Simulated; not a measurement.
Crystal: BiAu.

```
Bi Au
1.0
     2.22316   -2.20095    0.00000
     2.22316    2.20095    0.00000
    -0.16568    0.00000    5.70356
Bi Au
1 1
Cartesian
  -0.0828 0.0000 2.8518
  0.0000 0.0000 0.0000
```

The cell comes from a database or a generator and needn't be the stable form of this composition.

Base run:

| Item | Value |
| --- | --- |
| Program | unnamed code |
| Functional | RPBE |
| Potentials or basis | all-electron LAPW, scalar-relativistic |
| Cutoff | 255 eV (chosen from the basis error) |
| Basis error allowed | 0.001 eV/atom |
| k mesh | 9 × 9 × 5 |
| Occupations | fermi-dirac, width 0.05 eV |
| Spin | no spin polarisation |

Its results: pressure 2.2 GPa.

Problem. After a change of settings the same cell gave: pressure 4.7 GPa. Which change was it?
A. functional from RPBE to PBE
B. functional from RPBE to PBEsol
C. functional from RPBE to BLYP
D. functional from RPBE to revPBE

Solution. C.

Time and hardware: 6 timed runs behind this (inputs of 2 atoms) took 71 to 73 s of wall time each (median 71 s), on one thread of Arm Neoverse V1. The hosts were shared, and the program was a development build.
